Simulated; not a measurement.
MgCl2 (started from an entry of an open crystallographic database) at its r2SCAN+rVV10 geometry, run in a plane-wave code at 3 levels of theory. No spin polarisation and no zero-point or thermal motion.

The HSE06 input:
```yaml
crystal:
  lattice:
    - [1.8123929128, 1.0463855361, 5.8455973349]
    - [-1.8123929128, 1.0463855361, 5.8455973349]
    - [0.0, -2.0927710722, 5.8455973349]
  atoms:
    - { symbol: Mg, position: [0.0, 0.0, 0.0] }
    - { symbol: Cl, position: [0.2553568177, 0.2553568177, 0.2553568177] }
    - { symbol: Cl, position: [0.7446431823, 0.7446431823, 0.7446431823] }
kpoints:
  mp_grid: { grid: [6, 6, 6] }
  band_path:
    path:
      - [0.0, 0.0, 0.0]
      - [0.5, 0.5, 0.5]
      - [0.8119717026, 0.1880282974, 0.5]
      - [0.5, -0.1880282974, 0.1880282974]
      - [0.5, 0.0, 0.0]
      - [0.3440141487, -0.3440141487, 0.0]
      - [0.6559858513, 0.0, 0.3440141487]
      - [0.5, 0.0, 0.5]
    npoints: 1
hamiltonian:
  xc: hse06
scf:
  occupations: { method: fixed }
  n_extra_bands: 4
output:
  forces: true
  stress: true
  eigenvalues: true
```

Main results, then, where recorded, the levels near the gap in eV from the Fermi energy (columns number the bands from 0), one row a point of the path (Γ, T, H₂, H₀, L, S₀, S₂, F):
```
Crystal: 3 atoms, lattice volume = 66.516 Å³
Symmetry: 12 space group operations
Space group: R-3m (ITA 166)
```
```
Basis set: ecut = 420 eV, 1285 PW (Γ), FFT grids on a1−a3, a2−a3, a3
Bands: 16, of which v1, the nominal top of the filled ones, is band 12 counted from 1 (11 counted from 0)
k-points: 32 of 216
Exchange kernel: α = 0.2500, screened, ω = 0.2079 Å⁻¹, Wigner–Seitz truncation, v(0) = 1046.3541 eV·Å³, q-mesh 6×6×6
hybrid outer 1: dexx = +3.222e-3 eV, tail = 2.48e-5 eV
hybrid outer 2: dexx = +9.939e-8 eV, tail = 9.49e-9 eV, Δε = 1.98e-3 eV, ΔF = 1.21e-3 eV/Å
Free energy (F): -4090.221300 eV
Fermi energy:    1.276264 eV
--- Forces (eV/Å), atoms counted from 1 ---
  atom   1  Mg      0.00000      0.00000      0.00000
  atom   2  Cl      0.00000      0.00000      0.09192
  atom   3  Cl      0.00000      0.00000    -0.09192
--- Stress (GPa, compression-positive) ---
        0.778626       0.000000       0.000000
        0.000000       0.778626       0.000000
        0.000000       0.000000       0.888956
  P = ⅓ Tr σ = 0.8154 GPa (8.154 kbar)
```
```tsv
band_8	band_9	band_10	band_11	band_12	band_13	band_14
-0.780	-0.280	-0.280	0.000	6.969	8.387	11.569
-0.702	-0.702	-0.373	-0.373	8.131	8.512	11.855
-2.527	-1.882	-0.805	-0.793	9.212	10.150	10.795
-2.527	-1.882	-0.805	-0.793	9.212	10.150	10.795
-1.518	-1.397	-1.153	-0.824	8.429	9.627	10.614
-2.724	-1.904	-0.831	-0.789	9.214	10.378	10.827
-2.724	-1.904	-0.831	-0.789	9.214	10.378	10.827
-1.545	-1.193	-0.636	-0.462	7.820	8.850	9.233
```

HSE06 gives a direct gap of 6.97 eV at Γ.

**Question.** Another run on the same cell gave
```
Basis set: ecut = 420 eV, 1285 PW (Γ), FFT grids on a1−a2, a2, −a2+a3
Bands: 16, of which v1, the nominal top of the filled ones, is band 12 counted from 1 (11 counted from 0)
k-points: 32 of 216
hybrid outer 1: dexx = +1.181e-2 eV, tail = 1.47e-4 eV
hybrid outer 2: dexx = +1.249e-6 eV, tail = 1.24e-7 eV, Δε = 6.22e-3 eV, ΔF = 5.79e-3 eV/Å
hybrid outer 3: dexx = +1.124e-9 eV, tail = 8.76e-10 eV, Δε = 1.43e-4 eV, ΔF = 2.41e-5 eV/Å
Free energy (F): -4091.783448 eV
Fermi energy:    0.343928 eV
--- Forces (eV/Å), atoms counted from 1 ---
  atom   1  Mg      0.00000      0.00000      0.00000
  atom   2  Cl      0.00000      0.00000      0.14140
  atom   3  Cl      0.00000      0.00000    -0.14140
--- Stress (GPa, compression-positive) ---
        0.323370       0.000000       0.000000
        0.000000       0.323370       0.000000
        0.000000       0.000000       0.454339
  P = ⅓ Tr σ = 0.3670 GPa (3.670 kbar)
```
```tsv
band_8	band_9	band_10	band_11	band_12	band_13	band_14
-0.800	-0.278	-0.278	0.000	8.550	9.967	13.266
-0.719	-0.719	-0.376	-0.376	9.757	10.096	13.564
-2.620	-1.948	-0.836	-0.823	10.895	11.774	12.455
-2.620	-1.948	-0.836	-0.823	10.895	11.774	12.455
-1.578	-1.442	-1.199	-0.847	10.068	11.239	12.277
-2.828	-1.972	-0.863	-0.819	10.892	12.025	12.481
-2.828	-1.972	-0.863	-0.819	10.892	12.025	12.481
-1.595	-1.239	-0.651	-0.481	9.437	10.442	10.823
```
Which level of theory gave it?

**Answer.** It is DDH-PBE0, judged by the exchange loop and the size of the gap (a near hybrid could fit too), on 6×6×6; the blocks that differ from the first input, but for the band path:
```yaml
crystal:
  # lattice and atoms as above
  host: atoms
hamiltonian:
  xc:
    exchange: pbe
    correlation: pbe
    exx: { coeff: inverse_dielectric }
```
DDH-PBE0 gives a direct gap of 8.55 eV at Γ. The mean stress, +0.4 GPa, is small, and the program warns that its thresholds are loose for a hybrid's stress.

**Question.** In the first input these blocks are replaced (the band path and keys that only write files left aside):
```yaml
hamiltonian:
  xc: hf
```
What comes out?

**Answer.**
```
Basis set: ecut = 420 eV, 1285 PW (Γ), FFT grids on a1−a3, a2−a3, a3
Bands: 16, of which v1, the nominal top of the filled ones, is band 12 counted from 1 (11 counted from 0)
k-points: 32 of 216
hybrid outer 1: dexx = +2.203e-1 eV, tail = 8.66e-3 eV
hybrid outer 2: dexx = +1.535e-4 eV, tail = 5.47e-5 eV, Δε = 4.12e-2 eV, ΔF = 6.42e-2 eV/Å
hybrid outer 3: dexx = +1.258e-6 eV, tail = 2.65e-7 eV, Δε = 2.41e-3 eV, ΔF = 6.09e-4 eV/Å
hybrid outer 4: dexx = +6.441e-9 eV, tail = 4.14e-9 eV, Δε = 8.36e-5 eV, ΔF = 1.55e-4 eV/Å
Free energy (F): -4049.958770 eV
Fermi energy:    -2.034005 eV
--- Forces (eV/Å), atoms counted from 1 ---
  atom   1  Mg      0.00000      0.00000      0.00000
  atom   2  Cl      0.00000      0.00000      0.02830
  atom   3  Cl      0.00000      0.00000    -0.02830
--- Stress (GPa, compression-positive) ---
        3.576878       0.000000       0.000000
        0.000000       3.576878       0.000000
        0.000000       0.000000       2.681424
  P = ⅓ Tr σ = 3.2784 GPa (32.784 kbar)
```
```tsv
band_8	band_9	band_10	band_11	band_12	band_13	band_14
-0.903	-0.282	-0.282	0.000	14.448	15.857	19.568
-0.803	-0.803	-0.400	-0.400	15.881	15.986	19.619
-2.975	-2.220	-0.977	-0.962	17.109	17.610	18.686
-2.975	-2.220	-0.977	-0.962	17.109	17.610	18.686
-1.820	-1.644	-1.399	-0.960	16.124	17.137	18.523
-3.232	-2.245	-1.006	-0.958	17.043	18.030	18.653
-3.232	-2.245	-1.006	-0.958	17.043	18.030	18.653
-1.831	-1.443	-0.729	-0.565	15.292	16.333	16.623
```
Hartree-Fock gives a direct gap of 14.45 eV at Γ. The mean pressure at these positions is +3.3 GPa, compression counted positive. The stress of a hybrid is loosely converged here.

Totals of different functionals can't be compared.

Timing: 7 timed runs behind this (inputs of 3 atoms) took 3.5 s to 2.2 min of wall time each (median 55 s), on 2 threads of Arm Neoverse V1. For example: PBE band structure, 3.5 s; r2SCAN+rVV10 relaxation, 27 s; HSE06 single point, 1.8 min. Launch command: `dft run input.yaml --threads 2 --pin off --max-ram 2211MiB --backend cpu --events-out ev --progress --plain --runs-dir out`. The times give a sense of scale, and aren't a controlled comparison. The machines were shared with other jobs. The program was a development build.
